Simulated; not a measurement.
Input and command of a plane-wave DFT calculation:

```yaml
crystal:
  lattice:
    - [-5.6442073577, 0.0, 0.0]
    - [0.0, -5.6442073577, 0.0]
    - [0.0, 0.0, 11.4993805993]
  atoms:
    - { symbol: Cd, position: [0.5, 0.0, 0.6277141712] }
    - { symbol: Cd, position: [1.0, 0.5, 0.171194774] }
    - { symbol: Cd, position: [0.5, 0.5, 0.3994544726] }
    - { symbol: Cd, position: [0.0, 0.0, 0.8559738698] }
    - { symbol: Si, position: [0.0, 0.0, 0.3994544726] }
    - { symbol: Si, position: [0.5, 0.5, 0.8559738698] }
    - { symbol: Si, position: [0.0, 0.5, 0.6277141712] }
    - { symbol: Si, position: [0.5, 1.0, 0.171194774] }
    - { symbol: P, position: [0.2927025398, 0.25, 0.0570649247] }
    - { symbol: P, position: [0.7927025398, 0.75, 0.5135843219] }
    - { symbol: P, position: [0.25, 0.7072974602, 0.7418440205] }
    - { symbol: P, position: [0.75, 0.2072974602, 0.2853246233] }
    - { symbol: P, position: [0.2072974602, 0.25, 0.5135843219] }
    - { symbol: P, position: [0.7072974602, 0.75, 0.0570649247] }
    - { symbol: P, position: [0.25, 0.7927025398, 0.2853246233] }
    - { symbol: P, position: [0.75, 0.2927025398, 0.7418440205] }
basis:
  ecutwfc: 420
kpoints:
  mp_grid: { grid: [5, 5, 3] }
hamiltonian:
  xc: pbesol
scf:
  occupations: { method: gaussian, width: 0.05 }
output:
  forces: true
  stress: true
  eigenvalues: true
```

```bash
dft run input.yaml --threads 2 --pin off --max-ram 5120MiB --backend cpu --events-out ev --progress --plain --runs-dir out
```

Processor: AMD EPYC 7B13 (Zen 3), 2 threads, on a host shared with other jobs.

Problem. Estimate time, memory and problem size.

Solution. About 34 s on 2 threads of AMD EPYC 7B13 (Zen 3) (shared host), peak memory 1 GiB. It solves 84 bands at 26 k points (the mesh reduced by the symmetry that the task leaves, which can be less than the crystal's) with about 7187 plane waves, in 9 SCF iterations.
